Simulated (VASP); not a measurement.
SiO2:

```
Si O
1.0
     4.91656    0.00000    0.00000
    -2.45828    4.25786    0.00000
     0.00000    0.00000    5.43163
Si O
3 6
Direct
  0.46880 0.00000 0.66667
  0.53120 0.53120 0.00000
  0.00000 0.46880 0.33333
  0.73144 0.14454 0.45218
  0.85546 0.58690 0.11885
  0.41310 0.26856 0.78551
  0.26856 0.41310 0.21449
  0.58690 0.85546 0.88115
  0.14454 0.73144 0.54782
```

The cell comes from a database or a generator and needn't be the stable form of this composition.

Base run:

| Property | Result |
| --- | --- |
| Program | VASP 6.6.1 |
| Functional | TB-mBJ |
| Potentials or basis | VASP PAW PBE potentials, release 64 (Si, O) |
| Cutoff | 520 eV |
| k mesh | 6 × 6 × 6 |
| Occupations | gaussian, width 0.02 eV |
| Spin | no spin polarisation |

Its results: band gap on the k mesh 8.56 eV, indirect (least direct gap 8.78 eV).

The run is repeated on the same cell with these changes: functional from TB-mBJ to r2SCAN. What comes out?

Band gap on the k mesh 6.60 eV, indirect (least direct gap 6.91 eV).

Not every run made on this cell is shown here.

Wall-clock times with 9 atoms in the input: TB-mBJ band structure, 3.4 min; r2SCAN band structure, 7 min. They ran on 2 MPI ranks of Intel Xeon 6975P-C (Granite Rapids). Launch command: `mpirun -np 2 vasp_std > vasp.out`. This isn't a like-for-like benchmark. The hosts were shared with other jobs.
